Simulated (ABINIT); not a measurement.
# HfS2 (P-3m1) in ABINIT: further runs

The runs below take HfS2 through band structure, with PBE.

Everything below comes from runs of ABINIT 10.8.3 (patched build). Logs are shortened: lines on timing, memory, paths and dates and some standing lists are left out, and cuts for length are marked. The log counts tension as positive stress, the text compression.

**What was measured.**

From “Stress-Tuned Optical Transitions in Layered 1T-MX2 (M=Hf, Zr, Sn; X=S, Se) Crystals”, 2022, pmc:9565717, for a bulk crystal of HfS2: band gap 1.96 eV (indirect).

From “Stress-Tuned Optical Transitions in Layered 1T-MX2 (M= Hf, Zr, Sn; X= S, Se) Crystals”, 2022, arxiv:2210.12074, for a bulk crystal of HfS2: band gap 1.96 eV (indirect).

The results are compared with them further down.

## Step 1: The structure

It takes space group P-3m1 (No. 164, trigonal). Conventional cell: a = 3.640 Å, b = 3.640 Å, c = 6.056 Å, α = 90.00°, β = 90.00°, γ = 120.00°. Hf (site symmetry -3m) is surrounded by 6 S at 2.54 Å. Around S (site symmetry 3m) lie 3 Hf at 2.54 Å.

The cell is a database's computed one.

## Step 2: Band structure, PBE

run.abi

```
# Datasets: ground state, then fixed potential
ndtset 2

# Pseudopotentials
pp_dirpath "./"
pseudos "Hf.GGA_PBE-JTH.xml, S.GGA_PBE-JTH.xml"

# Structure
acell 3*1.0
rprim
     6.8779684858     0.0000000000     0.0000000000
    -3.4389842429     5.9564954351     0.0000000000
     0.0000000000     0.0000000000    11.4433545989
ntypat 2
znucl 72 16
natom 3
typat 1 2 2
xcart
     0.0000000000     0.0000000000     0.0000000000
    -0.0000000003     3.9709969569     2.7011803942
     3.4389842432     1.9854984782     8.7421742047

# Plane-wave basis
ecut 544.227725 eV
pawecutdg 40.0
pawxcdev 0

# Exchange and correlation
ixc 11

# Bands and occupations
occopt 3
tsmear 0.05 eV

# SCF cycle
nstep 100

# Output
iomode 3
prtwf 0
prteig 0
prtebands 0
enunit 1
prtden1 1
prtvha1 1
prtvclmb1 1
prtpot1 1

# Dataset 1
kptopt1 1
ngkpt1 8 8 5
nshiftk1 1
shiftk1 0.0 0.0 0.0
nband1 16
tolvrs1 1.0e-9

# Dataset 2: bands along G-M-K-G-A-L-H-A
iscf2 -2
getden2 1
nband2 22
nbdbuf2 4
tolwfr2 1.0e-11
kptopt2 -7
ndivsm2 6
prteig2 1
kptbounds2
     0.0000000000     0.0000000000     0.0000000000
     0.5000000000     0.0000000000     0.0000000000
     0.3333333333     0.3333333333     0.0000000000
     0.0000000000     0.0000000000     0.0000000000
     0.0000000000     0.0000000000     0.5000000000
     0.5000000000     0.0000000000     0.5000000000
     0.3333333333     0.3333333333     0.5000000000
     0.0000000000     0.0000000000     0.5000000000
```

Potentials or basis: JTH PAW PBE v2.0.

The run is started by

```
abinit run.abi > log 2>&1
```

run.abo:

```text
.Version 10.8.3 of ABINIT
 DATASET    1 : space group P-3 m 1 (#164); Bravais hP (primitive hexag.)
================================================================================
 Values of the parameters that define the memory need for DATASET  1.
     intxc =       0    ionmov =       0      iscf =      17    lmnmax =      18
     lnmax =       6     mgfft =      48  mpssoang =       3    mqgrid =    3258
     natom =       3  nloc_mem =       2    nspden =       1   nspinor =       1
    nsppol =       1      nsym =      12    n1xccc =       1    ntypat =       2
    occopt =       3   xclevel =       2
       mpw =        2020          nfft =       43200          nkpt =          40
 PAW method is used; the additional fine FFT grid is defined by:
   mgfftf=        72    nfftf =    115200
================================================================================
================================================================================

 DATASET    2 : space group P-3 m 1 (#164); Bravais hP (primitive hexag.)
================================================================================
 Values of the parameters that define the memory need for DATASET  2.
     intxc =       0    ionmov =       0      iscf =      -2    lmnmax =      18
     lnmax =       6     mgfft =      48  mpssoang =       3    mqgrid =    3258
     natom =       3  nloc_mem =       2    nspden =       1   nspinor =       1
    nsppol =       1      nsym =      12    n1xccc =       1    ntypat =       2
    occopt =       3   xclevel =       2
       mpw =        2021          nfft =       43200          nkpt =          71
 PAW method is used; the additional fine FFT grid is defined by:
   mgfftf=        72    nfftf =    115200
================================================================================
================================================================================

--------------------------------------------------------------------------------
------------- Echo of variables that govern the present computation ------------
--------------------------------------------------------------------------------
 -outvars: echo values of preprocessed input variables --------
            acell      1.0000000000E+00  1.0000000000E+00  1.0000000000E+00 Bohr
              amu      1.78490000E+02  3.20660000E+01
             ecut      2.00000000E+01 Hartree
           enunit           1
           getden1          0
           getden2          1
             iscf1         17
             iscf2         -2
                       outvar_i_n : Printing only first  50 k-points.
              ixc          11
           jdtset        1    2
                       outvar_i_n : Printing only first  50 k-points.
           kptopt1          1
           kptopt2         -7
         kptrlatt        8    0    0      0    8    0      0    0    5
          kptrlen1     5.50237479E+01
          kptrlen2     3.00000000E+01
            natom           3
            nband1         16
            nband2         22
           nbdbuf1          0
           nbdbuf2          4
           ndtset           2
           ndivsm1          0
           ndivsm2          6
            ngfft          30      30      48
          ngfftdg          40      40      72
             nkpt1         40
             nkpt2         71
            nstep         100
             nsym          12
           ntypat           2
           occopt           3
        pawecutdg      4.00000000E+01 Hartree
         pawxcdev           0
        prtebands           0
           prteig1          0
           prteig2          1
           prtpot1          1
           prtpot2          0
         prtvclmb1          1
         prtvclmb2          0
           prtvha1          1
           prtvha2          0
            prtwf           0
            rprim      6.8779684858E+00  0.0000000000E+00  0.0000000000E+00
                      -3.4389842429E+00  5.9564954351E+00  0.0000000000E+00
                       0.0000000000E+00  0.0000000000E+00  1.1443354599E+01
[... 275 lines left out ...]
 -2.2363E+00 -1.0840E+00 -1.0798E+00 -1.0798E+00 -4.3465E-01 -3.7402E-01
 -1.2382E-01 -5.7917E-02 -5.7917E-02  4.0297E-02  4.1173E-02  4.1173E-02
  1.1774E-01  1.1774E-01  1.4255E-01  2.4561E-01  2.4807E-01  2.4807E-01
  2.5910E-01  3.9541E-01  3.9541E-01  4.7250E-01
 Non-SCF case, kpt    2 (  0.04167  0.00000  0.00000), residuals and eigenvalues=
  3.21E-12  3.44E-12  8.19E-12  4.05E-12  7.36E-12  5.72E-12  4.86E-12  2.64E-12
  8.77E-12  2.08E-12  9.35E-12  3.93E-12  8.00E-12  8.06E-12  6.10E-12  6.35E-12
[... 543 lines left out ...]
  9.87E-12  3.19E-12  4.47E-12  8.09E-12  4.69E-12  3.35E-12  8.31E-12  9.01E-12
  8.40E-12  4.71E-12  1.79E-10  3.47E-09  1.58E-08  1.25E-07
 -2.2363E+00 -1.0839E+00 -1.0799E+00 -1.0798E+00 -4.2797E-01 -3.8408E-01
 -9.0136E-02 -6.0371E-02 -5.6515E-02 -1.2344E-02  3.2298E-02  3.5634E-02
  1.1772E-01  1.1924E-01  1.5407E-01  2.5161E-01  2.5870E-01  2.7931E-01
  3.1604E-01  3.7940E-01  3.9622E-01  4.0252E-01
 Non-SCF case, kpt   71 (  0.00000  0.00000  0.50000), residuals and eigenvalues=
  9.75E-12  3.69E-12  8.25E-12  5.21E-12  6.17E-12  3.56E-12  4.62E-12  2.37E-12
  9.71E-12  4.86E-12  8.58E-12  5.28E-12  3.43E-12  2.82E-12  4.12E-12  5.00E-12
  7.82E-12  5.52E-12  6.28E-12  6.46E-10  5.19E-12  3.26E-07
 -2.2363E+00 -1.0840E+00 -1.0798E+00 -1.0798E+00 -4.2881E-01 -3.8406E-01
 -9.0911E-02 -5.6961E-02 -5.6961E-02 -1.6080E-02  3.7911E-02  3.7911E-02
  1.1665E-01  1.1665E-01  1.5173E-01  2.5962E-01  2.5962E-01  2.7071E-01
  3.1446E-01  3.7698E-01  3.9930E-01  3.9931E-01

--- !ResultsGS
iteration_state: {dtset: 2, }
comment   : Summary of ground state results
lattice_vectors:
- [  6.8779685,   0.0000000,   0.0000000, ]
- [ -3.4389842,   5.9564954,   0.0000000, ]
- [  0.0000000,   0.0000000,  11.4433546, ]
lattice_lengths: [   6.87797,    6.87797,   11.44335, ]
lattice_angles: [ 90.000,  90.000, 120.000, ] # degrees, (23, 13, 12)
lattice_volume:   4.6881808E+02
convergence: {deltae:  0.000E+00, res2:  0.000E+00, residm:  9.982E-12, diffor:  0.000E+00, }
etotal    :  -7.08571890E+01
entropy   :   0.00000000E+00
fermie    :   6.49458045E-02
cartesian_stress_tensor: null
pressure_GPa: null
xred      :
- [  0.0000E+00,   0.0000E+00,   0.0000E+00, Hf]
- [  3.3333E-01,   6.6667E-01,   2.3605E-01,  S]
- [  6.6667E-01,   3.3333E-01,   7.6395E-01,  S]
cartesian_forces: null
force_length_stats: {min: null, max: null, mean: null, }
...

 Integrated electronic density in atomic spheres:
 ------------------------------------------------
 Atom  Sphere_radius  Integrated_density
    1        2.41119          9.39995289
    2        1.90380          3.61482046
    3        1.90380          3.61482046

================================================================================

 ----iterations are completed or convergence reached----

 Mean square residual over all n,k,spin=   57.465E-13; max=  99.821E-13
 reduced coordinates (array xred) for    3 atoms
       0.000000000000      0.000000000000      0.000000000000
       0.333333333333      0.666666666667      0.236047950001
       0.666666666667      0.333333333333      0.763952049999

 cartesian coordinates (angstrom) at end:
    1      0.00000000000000     0.00000000000000     0.00000000000000
    2     -0.00000000000000     2.10136109264286     1.42940310617890
    3      1.81983208876259     1.05068054632143     4.62615935973286
 length scales=  1.000000000000  1.000000000000  1.000000000000 bohr
              =  0.529177210544  0.529177210544  0.529177210544 angstroms
 Eigenvalues (   eV  ) for nkpt=  71  k points:
 kpt#   1, nband= 22, wtk=  1.00000, kpt=  0.0000  0.0000  0.0000 (reduced coord)
 -60.85210  -29.49608  -29.38172  -29.38172  -11.82744  -10.17761   -3.36918   -1.57599
  -1.57599    1.09653    1.12036    1.12036    3.20393    3.20393    3.87905    6.68336
   6.75028    6.75028    7.05056   10.75955   10.75955   12.85741
 kpt#   2, nband= 22, wtk=  1.00000, kpt=  0.0417  0.0000  0.0000 (reduced coord)
 -60.85200  -29.49546  -29.38504  -29.38246  -11.80703  -10.18094   -3.34475   -1.60457
  -1.56473    0.97401    1.06395    1.11253    3.22692    3.27197    3.90883    6.56634
   6.74114    6.77409    7.31190   10.72247   10.83038   12.77130
 kpt#   3, nband= 22, wtk=  1.00000, kpt=  0.0833  0.0000  0.0000 (reduced coord)
 -60.85169  -29.49360  -29.39472  -29.38464  -11.74670  -10.19068   -3.27235   -1.68120
  -1.53221    0.59991    0.91756    1.14525    3.24253    3.45159    4.00446    6.36743
   6.72130    7.03067    7.74524   10.63190   11.03455   12.48106
 kpt#   4, nband= 22, wtk=  1.00000, kpt=  0.1250  0.0000  0.0000 (reduced coord)
 -60.85120  -29.49065  -29.41007  -29.38808  -11.64910  -10.20608   -3.15516   -1.78446
  -1.48219    0.10653    0.72547    1.15825    3.20020    3.69415    4.15363    6.26280
   6.70954    7.41668    8.23097   10.53379   11.35310   11.99470
 kpt#   5, nband= 22, wtk=  1.00000, kpt=  0.1667  0.0000  0.0000 (reduced coord)
[... 253 lines left out ...]
  -1.46115    0.06234    0.12738    0.54914    3.39450    3.47182    4.64708    6.27977
   6.82731    8.46728    8.92399   10.36576   10.50278   11.76835
 kpt#  69, nband= 22, wtk=  1.00000, kpt=  0.0513  0.0513  0.5000 (reduced coord)
 -60.85163  -29.49333  -29.39634  -29.38510  -11.57790  -10.45268   -2.39230   -1.84471
  -1.50455   -0.11185    0.50916    0.79764    3.28340    3.37356    4.37936    6.53856
   6.96107    7.99226    8.72865   10.43280   10.58128   11.26005
 kpt#  70, nband= 22, wtk=  1.00000, kpt=  0.0256  0.0256  0.5000 (reduced coord)
 -60.85198  -29.49543  -29.38547  -29.38255  -11.64560  -10.45131   -2.45273   -1.64278
  -1.53784   -0.33589    0.87887    0.96964    3.20330    3.24469    4.19251    6.84675
   7.03956    7.60045    8.60002   10.32409   10.78175   10.95319
 kpt#  71, nband= 22, wtk=  1.00000, kpt=  0.0000  0.0000  0.5000 (reduced coord)
 -60.85210  -29.49614  -29.38169  -29.38169  -11.66857  -10.45082   -2.47381   -1.55000
  -1.55000   -0.43756    1.03161    1.03161    3.17420    3.17420    4.12871    7.06460
   7.06460    7.36643    8.55684   10.25813   10.86564   10.86564

== END DATASET(S) ==============================================================
================================================================================

 -outvars: echo values of variables after computation  --------
            acell      1.0000000000E+00  1.0000000000E+00  1.0000000000E+00 Bohr
           etotal1    -7.0857189002E+01
            fcart1    -0.0000000000E+00 -3.0136794949E-29 -0.0000000000E+00
                       1.1744653507E-28  2.1849176338E-28  3.1815276271E-03
                      -1.1744653507E-28 -1.8835496843E-28 -3.1815276271E-03
            rprim      6.8779684858E+00  0.0000000000E+00  0.0000000000E+00
                      -3.4389842429E+00  5.9564954351E+00  0.0000000000E+00
                       0.0000000000E+00  0.0000000000E+00  1.1443354599E+01
           strten1    -4.1381636272E-05 -4.1381636158E-05 -7.0393005956E-05
                       0.0000000000E+00  0.0000000000E+00  0.0000000000E+00
           xangst      0.0000000000E+00  0.0000000000E+00  0.0000000000E+00
                      -6.7347316197E-17  2.1013610926E+00  1.4294031062E+00
                       1.8198320888E+00  1.0506805463E+00  4.6261593597E+00
             xred      0.0000000000E+00  0.0000000000E+00  0.0000000000E+00
                       3.3333333333E-01  6.6666666667E-01  2.3604795000E-01
                       6.6666666667E-01  3.3333333333E-01  7.6395205000E-01
 Calculation completed.
```

Run time: 95 s. Hardware: 1 thread of Arm Neoverse V2, shared host; peak memory 0.16 GiB.

What came out:

```yaml
Free_energy: -1928.1223 eV
Pressure: 1.5 GPa
Largest_force: 0.164 eV/Å
Band_gap_on_the_k_mesh: 1.22 eV, indirect (least direct gap 1.93 eV)
Band_gap_along_the_path: 1.20 eV, indirect (least direct gap 2.00 eV)
Valence_electrons_inside_the_program's_atomic_spheres: Hf 9.40; S 3.61
```

Forces in eV/Å, atoms in the order of the input:
```
Hf   0.000  0.000  0.000
S    0.000  0.000  0.164
S    0.000  0.000 -0.164
```

Levels at the corners of the path, in eV from the valence-band top:
```csv
point,band 9,band 10,band 11,band 12,band 13,band 14,band 15,band 16
Γ,-2.73,-0.06,-0.04,-0.04,2.05,2.05,2.72,5.52
M,-2.42,-2.37,-1.74,-1.23,1.34,4.09,4.10,6.38
K,-3.43,-2.01,-2.01,-1.61,2.64,3.76,3.76,5.75
Γ,-2.73,-0.06,-0.04,-0.04,2.05,2.05,2.72,5.52
A,-2.71,-1.60,-0.13,-0.13,2.02,2.02,2.97,5.91
L,-2.53,-2.26,-1.06,-0.90,1.20,4.08,4.13,5.86
H,-3.58,-2.01,-1.74,-1.74,2.81,3.47,3.47,6.25
A,-2.71,-1.60,-0.13,-0.13,2.02,2.02,2.97,5.91
```

Caveat: spin-orbit coupling is left out, which moves the levels of the heavy elements; this functional lacks dispersion, which binds the layers, so the pressure and a relaxed spacing across them are unreliable.

## Step 3: Band structure, PBE, spin-orbit coupling, no magnetisation

run.abi, as its differences from that of step 2:

```diff
@@ -34,2 +34,7 @@
 
+# Spin
+nspinor 2
+nspden 1
+pawspnorb 1
+
 # SCF cycle
@@ -49,3 +54,3 @@
 # Dataset 1
-kptopt1 1
+kptopt1 4
 ngkpt1 8 8 5
@@ -53,3 +58,3 @@
 shiftk1 0.0 0.0 0.0
-nband1 16
+nband1 32
 tolvrs1 1.0e-9
@@ -59,4 +64,4 @@
 getden2 1
-nband2 22
-nbdbuf2 4
+nband2 44
+nbdbuf2 8
 tolwfr2 1.0e-11
```

Potentials or basis: JTH PAW PBE v2.0.

The run is started by

```
abinit run.abi > log 2>&1
```

Wall time 9 min (1 thread of Arm Neoverse V2, shared host); peak memory 0.3 GiB.

The run converged. Its results:

```
Free energy                                           : -1928.8624 eV
Pressure                                              : 1.5 GPa
Largest force                                         : 0.165 eV/Å
Band gap on the k mesh                                : 1.17 eV, indirect (least direct gap 1.91 eV)
Band gap along the path                               : 1.15 eV, indirect (least direct gap 1.95 eV)
Valence electrons inside the program's atomic spheres : Hf 9.40; S 3.61
```

Forces on the atoms (eV/Å):
```
Hf   0.000  0.000  0.000
S    0.000  0.000  0.165
S    0.000  0.000 -0.165
```

Stress tensor (GPa, compression positive):
```
1.20 0.00 0.00
0.00 1.20 0.00
0.00 0.00 2.07
```

Levels at the corners of the path, in eV from the valence-band top:
```
point  band 21  band 22  band 23  band 24  band 25  band 26  band 27  band 28
    Γ    -0.04    -0.04     0.00     0.00     1.95     1.95     2.00     2.00
    M    -1.78    -1.78    -1.23    -1.23     1.30     1.30     3.90     3.90
    K    -2.03    -2.03    -1.62    -1.62     2.58     2.58     3.58     3.58
    Γ    -0.04    -0.04     0.00     0.00     1.95     1.95     2.00     2.00
    A    -0.23    -0.23    -0.09    -0.09     1.94     1.94     1.97     1.97
    L    -1.14    -1.14    -0.87    -0.87     1.15     1.15     3.91     3.91
    H    -1.79    -1.79    -1.78    -1.78     2.74     2.74     3.31     3.31
    A    -0.23    -0.23    -0.09    -0.09     1.94     1.94     1.97     1.97
```

Caveat: this functional lacks dispersion, which binds the layers, so the pressure and a relaxed spacing across them are unreliable.

## Step 4: How close it comes

Step 2. A measured gap of HfS2 is 1.96 eV (indirect; quoted in “Stress-Tuned Optical Transitions in Layered 1T-MX2 (M=Hf, Zr, Sn; X=S, Se) Crystals”, 2022, pmc:9565717); the calculated 1.20 eV misses it by -0.76 eV. Spin-orbit coupling on Hf is left out. The value is that of PBE, without temperature or zero-point motion. Semilocal functionals fall short of measured gaps as a rule. The cell is a database's relaxed one, not the measured one, which moves gaps too.

Step 3. Measured gap of HfS2: 1.96 eV (indirect; quoted in “Stress-Tuned Optical Transitions in Layered 1T-MX2 (M= Hf, Zr, Sn; X= S, Se) Crystals”, 2022, arxiv:2210.12074). This calculation gives 1.15 eV (-0.81 eV). The value is that of PBE, without temperature or zero-point motion. Semilocal functionals fall short of measured gaps as a rule. The cell is a database's relaxed one, not the measured one, which moves gaps too.
